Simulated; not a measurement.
A relaxation computed with an electronic-structure code, from input to last step.

```yaml
crystal:
  lattice:
    - [0.0, 3.8350131545, 3.8350131545]
    - [3.8350131545, 0.0, 3.8350131545]
    - [3.8350131545, 3.8350131545, 0.0]
  atoms:
    - { symbol: K, position: [0.75, 0.75, 0.75] }
    - { symbol: K, position: [0.25, 0.25, 0.25] }
    - { symbol: Li, position: [0.5, 0.5, 0.5] }
    - { symbol: Al, position: [0.0, 0.0, 0.0] }
    - { symbol: H, position: [0.770053954, 0.229946046, 0.229946046] }
    - { symbol: H, position: [0.770053954, 0.229946046, 0.770053954] }
    - { symbol: H, position: [0.229946046, 0.770053954, 0.770053954] }
    - { symbol: H, position: [0.229946046, 0.770053954, 0.229946046] }
    - { symbol: H, position: [0.229946046, 0.229946046, 0.770053954] }
    - { symbol: H, position: [0.770053954, 0.770053954, 0.229946046] }
basis:
  ecutwfc: 420
kpoints:
  mp_grid: { grid: [6, 6, 6] }
hamiltonian:
  xc: pbe
scf:
  occupations: { method: gaussian, width: 0.02 }
output:
  forces: true
  stress: true
  eigenvalues: true
relax:
  adjacent_minimum: "off"
  f_tol: 0.01
  max_steps: 30
```

```bash
dft run input.yaml --threads 2 --pin off --max-ram 5120MiB --backend cpu --events-out ev --progress --plain --runs-dir out
```

Theory: DFT PBE, scalar-relativistic, plane waves, PAW.

The volume is held at 0.94 times that of the relaxed cell.

Of 3 frames 3 are shown, positions in Å and forces in eV/Å; the SCF threshold varies from step to step.

```xyz
10
Lattice="0.0000 3.8350 3.8350 3.8350 0.0000 3.8350 3.8350 3.8350 0.0000" Properties=species:S:1:pos:R:3:forces:R:3 pbc="T T T" step=1 free_energy_over_end_meV_per_atom=0.30
K     5.7525    5.7525    5.7525    0.0000    0.0000    0.0000
K     1.9175    1.9175    1.9175    0.0000    0.0000    0.0000
Li    3.8350    3.8350    3.8350    0.0000    0.0000    0.0000
Al    0.0000    0.0000    0.0000    0.0000    0.0000    0.0000
H     1.7637    3.8350    3.8350    0.0922    0.0000    0.0000
H     3.8350    5.9063    3.8350    0.0000   -0.0922    0.0000
H     5.9063    3.8350    3.8350   -0.0922    0.0000    0.0000
H     3.8350    1.7637    3.8350    0.0000    0.0922    0.0000
H     3.8350    3.8350    1.7637    0.0000    0.0000    0.0922
H     3.8350    3.8350    5.9063    0.0000    0.0000   -0.0922
10
Lattice="0.0000 3.8350 3.8350 3.8350 0.0000 3.8350 3.8350 3.8350 0.0000" Properties=species:S:1:pos:R:3:forces:R:3 pbc="T T T" step=2 free_energy_over_end_meV_per_atom=0.01
K     5.7525    5.7525    5.7525    0.0000    0.0000    0.0000
K     1.9175    1.9175    1.9175    0.0000    0.0000    0.0000
Li    3.8350    3.8350    3.8350    0.0000    0.0000    0.0000
Al    0.0000    0.0000    0.0000    0.0000    0.0000    0.0000
H     1.7759    3.8350    3.8350   -0.0120    0.0000    0.0000
H     3.8350    5.8941    3.8350    0.0000    0.0120    0.0000
H     5.8941    3.8350    3.8350    0.0120    0.0000    0.0000
H     3.8350    1.7759    3.8350    0.0000   -0.0120    0.0000
H     3.8350    3.8350    1.7759    0.0000    0.0000   -0.0120
H     3.8350    3.8350    5.8941    0.0000    0.0000    0.0120
10
Lattice="0.0000 3.8350 3.8350 3.8350 0.0000 3.8350 3.8350 3.8350 0.0000" Properties=species:S:1:pos:R:3:forces:R:3 pbc="T T T" step=3 free_energy_over_end_meV_per_atom=0.00
K     5.7525    5.7525    5.7525    0.0000    0.0000    0.0000
K     1.9175    1.9175    1.9175    0.0000    0.0000    0.0000
Li    3.8350    3.8350    3.8350    0.0000    0.0000    0.0000
Al    0.0000    0.0000    0.0000    0.0000    0.0000    0.0000
H     1.7745    3.8350    3.8350    0.0001    0.0000    0.0000
H     3.8350    5.8956    3.8350    0.0000   -0.0001    0.0000
H     5.8956    3.8350    3.8350   -0.0001    0.0000    0.0000
H     3.8350    1.7745    3.8350    0.0000    0.0001    0.0000
H     3.8350    3.8350    1.7745    0.0000    0.0000    0.0001
H     3.8350    3.8350    5.8956    0.0000    0.0000   -0.0001
```

It took 3.5 s on 2 threads of Arm Neoverse V2, with other jobs on the host, peak memory 0.39 GiB.